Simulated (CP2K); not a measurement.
Runs of CP2K 2026.2 on CaH2O2 (Portlandite). Symmetry: P-3m1, No. 164, trigonal system. Conventional cell: a = 3.589 Å, b = 3.589 Å, c = 4.911 Å, α = 90.00°, β = 90.00°, γ = 120.00°. Ca (site symmetry -3m) is surrounded by 6 O at 2.37 Å. O (site symmetry 3m) has 1 H at 0.95 Å as nearest neighbours. H (site symmetry 3m) has 1 O at 0.95 Å as nearest neighbours. 

```csv
task,level,potentials or basis,cell,smearing,EPS_DEFAULT,NGRIDS,CUTOFF of the grids,MPI ranks,points a segment of the path (NPOINTS),gap on the mesh (eV),pressure (GPa),largest force (eV/Å)
single point,PBE,"POTENTIAL_UZH Ca GTH-PBE-q10, O GTH-PBE-q6, H GTH-PBE-q1; TZVP-MOLOPT-PBE-GTH basis",as given,fermi-dirac 0.05 eV,1.0E-10,4,600 Ry,-,-,4.23,3.8,1.09
single point,PBE,"POTENTIAL_UZH Ca GTH-PBE-q10, O GTH-PBE-q6, H GTH-PBE-q1; TZVP-MOLOPT-PBE-GTH basis","atoms moved at random, drawn with an rms of 0.05 Å",fermi-dirac 0.05 eV,1.0E-10,4,600 Ry,-,-,4.19,4.8,4.13
single point,PBE,"POTENTIAL_UZH Ca GTH-PBE-q10, O GTH-PBE-q6, H GTH-PBE-q1; TZVP-MOLOPT-PBE-GTH basis","atoms moved at random, drawn with an rms of 0.05 Å",fermi-dirac 0.05 eV,1.0E-10,4,600 Ry,3,-,4.19,4.8,4.13
band structure,PBEsol,"POTENTIAL_UZH Ca GTH-PBE-q10, O GTH-PBE-q6, H GTH-PBE-q1; TZVP-MOLOPT-PBE-GTH basis",as given,fermi-dirac 0.1 eV,1.0E-9,4,600 Ry,3,6,4.03,1.7,(b)
band structure,LDA,"GTH_POTENTIALS Ca GTH-PADE-q10, O GTH-PADE-q6, H GTH-PADE-q1; TZVP-MOLOPT-PBE-GTH basis",as given,fermi-dirac 0.05 eV,1.0E-9,5,600 Ry,3,10,3.92,(a),1.52
band structure,TB-mBJ,"POTENTIAL_UZH Ca GTH-PBE-q10, O GTH-PBE-q6, H GTH-PBE-q1; TZVP-MOLOPT-PBE-GTH basis",as given,fermi-dirac 0.05 eV,1.0E-10,5,850 Ry,3,8,5.03,-,-
single point,PBE,"POTENTIAL_UZH Ca GTH-PBE-q10, O GTH-PBE-q6, H GTH-PBE-q1; TZVP-MOLOPT-PBE-GTH basis",as given,fermi-dirac 0.05 eV,1.0E-10,5,600 Ry,3,-,4.23,3.8,1.09
band structure,r2SCAN,"POTENTIAL_UZH Ca GTH-SCAN-q10, O GTH-SCAN-q6, H GTH-SCAN-q1; TZVP-MOLOPT-SCAN-GTH basis",as given,fermi-dirac 0.05 eV,1.0E-9,5,850 Ry,3,6,4.87,1.1,0.66
```

Alike in all rows: no spin polarisation; k mesh 9 × 9 × 6.

**Question.** Estimate the missing entries.

**Answer.** (a) -1.4; (b) 1.36.

Caveats: the basis of atomic orbitals isn't converged, which shifts pressures, moduli and gaps; an odd mesh through Γ misses points on the zone boundary, where band edges often lie (some runs); forces of over 1 eV/Å show positions far from the minimum, so gaps and moduli don't describe the material at rest (some runs); the potentials were made for another functional, which shifts forces and pressure (some runs); this is a model potential without an energy functional, so only levels have meaning (some runs).

Wall time of the runs with 5 atoms in the input: PBEsol band structure, 29 s on 3 MPI ranks; LDA band structure, 29 s on 3 MPI ranks; r2SCAN band structure, 49 s on 3 MPI ranks; PBE single point (4 runs), 53 s to 2.2 min each on 1 to 3 threads or MPI ranks; TB-mBJ band structure, 97 s on 3 MPI ranks. They ran on Arm Neoverse N1 or Intel Xeon 6975P-C (Granite Rapids). Launch command of the longest: `OMP_NUM_THREADS=1 cp2k.psmp -i cah2o2_scf.inp -o cah2o2_scf.out`. Each time covers all that its run computed. The hosts were shared with other jobs.
